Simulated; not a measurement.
RbAu:

```xyz
2
Lattice="4.0980 0.0000 0.0000 0.0000 4.0980 0.0000 0.0000 0.0000 4.0980" Properties=species:S:1:pos:R:3 pbc="T T T"
Au    0.0000    0.0000    0.0000
Rb    2.0490    2.0490    2.0490
```

Base run:

| Item | Value |
| --- | --- |
| Program | unnamed code |
| Functional | PBEsol |
| Potentials or basis | built-in PAW |
| Cutoff | 420 eV (not typed: the program's choice for these potentials) |
| k mesh | 7 × 7 × 7 |
| Occupations | fermi-dirac, width 0.05 eV |
| Spin | no spin polarisation |

Its results: pressure -0.8 GPa.

**Question.** The run is repeated on the same cell with these changes: functional from PBEsol to LDA. What comes out?

**Answer.** Pressure -2.3 GPa.

LDA binds more tightly than PBEsol, so the same cell stands under less pressure.

Caveats: the PAW data sets come from PBE, with cores solved anew for the run's functional, which leaves a small shift of forces and pressure.

Timing: of two timed runs behind this (inputs of 2 atoms), the shorter needed 2.3 s of wall time and the longer 2.7 s, on 2 threads of Intel Xeon Platinum 8259CL (Skylake/Cascade Lake). The hosts were shared, so the times are rough. The program was a development build.
